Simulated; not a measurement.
## AlAs: the effect of functional

Crystal: AlAs.

```xyz
2
Lattice="0.0000 2.8304 2.8304 2.8304 0.0000 2.8304 2.8304 2.8304 0.0000" Properties=species:S:1:pos:R:3 pbc="T T T"
As    4.2456    4.2456    4.2456
Al    0.0000    0.0000    0.0000
```

Alike in all runs:

```yaml
Program: an electronic-structure code
Task: single point
Potentials_or_basis: all-electron PAW datasets made for the crystal
k_mesh: 6 × 6 × 6
Occupations: fermi-dirac, width 0.05 eV
Spin: no spin polarisation
```

Task: One run gave: gap on the mesh 1.44 eV; pressure 2.6 GPa. Which functional did it use?
A. PBE0
B. HSE06
C. PBE

Result: C.

```tsv
functional	cutoff	gap on the mesh (eV)	pressure (GPa)
PBE	180 eV (chosen from the basis error)	1.44	2.6
HSE06	340 eV (chosen from the basis error)	2.08	0.9
PBE0	340 eV (chosen from the basis error)	2.73	0.8
```

A k mesh can miss the band edges.

The runs don't all hold the same shells in valence.

Run times: 3 timed runs behind this (inputs of 2 atoms) needed 16 s to 26 min of wall time each, on one thread of Intel Xeon at 2.5 GHz (Skylake/Cascade Lake). The hosts were shared, and the program was a development build.
